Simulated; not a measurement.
A 3-atom cell of K2S started from a crystallographic database, relaxed with r2SCAN in a plane-wave code. It is cubic, Fm-3m (No. 225); conventional cell a = 7.405 Å, 33.84 Å³ an atom. K is surrounded by 4 S at 3.21 Å; S is surrounded by 8 K at 3.21 Å.

The axes x, y and z are those of this cell:
```
K S
1.0
     0.00000    3.70272    3.70272
     3.70272    0.00000    3.70272
     3.70272    3.70272    0.00000
K S
2 1
Cartesian
  1.8514 1.8514 1.8514
  5.5541 5.5541 5.5541
  0.0000 0.0000 0.0000
```

Unstrained: The PBE gap is indirect, 2.381 eV (X to Γ), below the direct gap of 2.578 eV at Γ. With r2SCAN the valence top lies at X and the conduction bottom at Γ, 2.754 eV higher; the smallest vertical gap, at Γ, is 2.952 eV. The HSE06 gap is indirect, 3.309 eV (X to Γ), below the direct gap of 3.497 eV at Γ. Meshes: PBE 6×6×6, r2SCAN 6×6×6, HSE06 4×4×4. Strains are changes of length per length. After each strain the atoms were relaxed again with r2SCAN within the symmetry that the strain leaves, so tilts or polar shifts that break it weren't tested; points keep the names that they have in the unstrained zone. The values are computed, spin-unpolarised, and not measurements.

Task: One strain changed the r2SCAN stress by xx -0.34, yy -1.02, zz -0.34 GPa (compression positive) and the gap by -0.101 eV (PBE), -0.099 eV (r2SCAN), -0.111 eV (HSE06). Which kind of strain was it, and roughly how large?

Result: Uniaxial +2.98 % along y, other directions held. The pattern of the stress gives the kind; the size needs the stiffness, so it is an estimate.

Task: For epitaxial -4.31 % in the xy plane, how far does the free direction move, and what happens to the gap?

Result: The normal strain at zero normal stress is +3.27 %, 0.76 of the in-plane strain with the sign turned. PBE: the gap goes from 2.381 to 2.449 eV (+0.068 eV). r2SCAN: the gap goes from 2.754 to 2.826 eV (+0.072 eV). HSE06: the gap goes from 3.309 to 3.389 eV (+0.080 eV).

The meshes of the hybrids are coarse, so their gaps aren't converged to the digits shown.

Wall-clock times with 3 atoms in the input: PBE single point (3 runs), 0.72 to 1.1 s each; r2SCAN single point (3 runs), 1.8 to 2.7 s each; HSE06 single point (3 runs), 22 to 24 s each. They ran on 4 threads of Arm Neoverse V1 or Intel Xeon Platinum 8488C (Sapphire Rapids). Launch command: `dft run input.yaml --threads 4 --pin off --max-ram 5529MiB --backend cpu --events-out ev --progress --plain --runs-dir out`. This isn't a like-for-like benchmark. The hosts were shared, so the times are rough. The program was a development build.
